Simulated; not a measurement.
A plane-wave DFT run (scalar-relativistic PAW potentials unless the input names others): input and command.

```yaml
crystal:
  lattice:
    - [4.831349681, 0.0, 0.0]
    - [0.0, 4.831349681, 0.0]
    - [0.0, 0.0, 4.831349681]
  atoms:
    - { symbol: W, position: [0.5, 0.7655236124, 0.0] }
    - { symbol: W, position: [0.0, 0.5155236124, 0.75] }
    - { symbol: W, position: [0.25, 0.0155236124, 0.5] }
    - { symbol: W, position: [0.5, 0.2655236124, 0.0] }
    - { symbol: W, position: [0.0, 0.5155236124, 0.25] }
    - { symbol: W, position: [0.75, 0.0155236124, 0.5] }
    - { symbol: O, position: [0.5, 0.5, 0.5] }
    - { symbol: O, position: [0.0, 0.0, 0.0] }
basis:
  ecutwfc: 420
kpoints:
  mp_grid: { grid: [8, 8, 8], kspacing: 0.3 }
hamiltonian:
  xc: pbesol
scf:
  occupations: { method: gaussian, width: 0.15 }
  max_iter: 60
output:
  forces: true
  eigenvalues: true
  stress: true
```

```bash
dft run input.yaml --threads 2 --pin off --max-ram 5120MiB --backend cpu --events-out ev --progress --plain --runs-dir out
```

Task: What will the program do with this input?

Result: The program refuses it, because of a mesh typed together with a spacing (kpoints.mp_grid.kspacing: not typed → 0.3). Without that key it is accepted.

Abridged log:
```
Error: invalid value for `kpoints.mp_grid.kspacing`: mutually exclusive with `grid` — set one or the other
```

Cost: 1 run of about 0.0068 core-minutes, on Intel Xeon Processor @ 2.50GHz (Skylake/Cascade Lake) (shared hosts).